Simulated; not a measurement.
**SrWO4 — electric field gradients**

The cell is an entry of the Crystallography Open Database (COD; perhaps a calculated or model structure) (listed for 0.2 GPa) whose atoms were relaxed with PBE, the cell held.

```
CELL_PARAMETERS angstrom
-2.69550 2.69550 5.94650
2.69550 -2.69550 5.94650
2.69550 2.69550 -5.94650
ATOMIC_POSITIONS crystal
Sr 0.75000 0.25000 0.50000
Sr 0.00000 0.00000 0.00000
W 0.25000 0.75000 0.50000
W 0.50000 0.50000 0.00000
O 0.02259 0.90357 0.59299
O 0.65357 0.56058 0.38099
O 0.31058 0.42959 0.40701
O 0.17959 0.27259 0.61901
O 0.72741 0.34643 0.90701
O 0.09643 0.68942 0.11901
O 0.43942 0.82041 0.09299
O 0.57041 0.97741 0.88099
```

Atom numbers follow the list; atoms alike are taken as one site, whose name carries the number of the first.

Method: Kohn–Sham DFT, PBE, plane waves and PAW, scalar-relativistic, 420 eV cutoff, Γ-centred 5×5×5 k-points, Fermi–Dirac smearing 0.02 eV.

Conventions: |V_zz| ≥ |V_yy| ≥ |V_xx|, η = (V_xx − V_yy)/V_zz, C_Q = eQV_zz/h.

Sr-87: I = 9/2, Q = 305.0 mb; ¹⁷O: I = 5/2, Q = -25.58 mb. Q values from Pyykkö, Mol. Phys. 116, 1328 (2018).

```json
{"site": "Sr", "atoms (order as listed)": "1, 2", "first shell": "8 O at 2.56–2.58 Å", "V_zz (10²¹ V/m²)": "-3.04", "η": "0.00", "C_Q (MHz)": "-22.4"}
{"site": "W", "atoms (order as listed)": "3, 4", "first shell": "4 O at 1.79 Å", "V_zz (10²¹ V/m²)": "11.83", "η": "0.00", "C_Q (MHz)": "–"}
{"site": "O", "atoms (order as listed)": "5, 6, 7, 8, 9, 10, …", "first shell": "1 W at 1.79 Å; also 2 Sr at 2.56–2.58 Å", "V_zz (10²¹ V/m²)": "2.06", "η": "0.46", "C_Q (MHz)": "-1.27"}
```

An axis of threefold or higher order runs through Sr and W, so V_zz lies along it and η is zero. At O V_zz points along its bond to W (within 6°).

W has no stable isotope with a ground-state quadrupole moment in the table, so no C_Q is given.

Without spin–orbit coupling the gradients at and beside W can be off by some per cent, at some sites by more.

Timing: the run behind this (12 atoms in its input) took 23 s on one thread of AMD EPYC 9R45 (Zen 5). The command was `dft run input.yaml --threads 1 --pin off --max-ram 3072MiB --backend cpu --events-out ev --progress --plain --runs-dir out`. The host was shared, and the program was a development build.
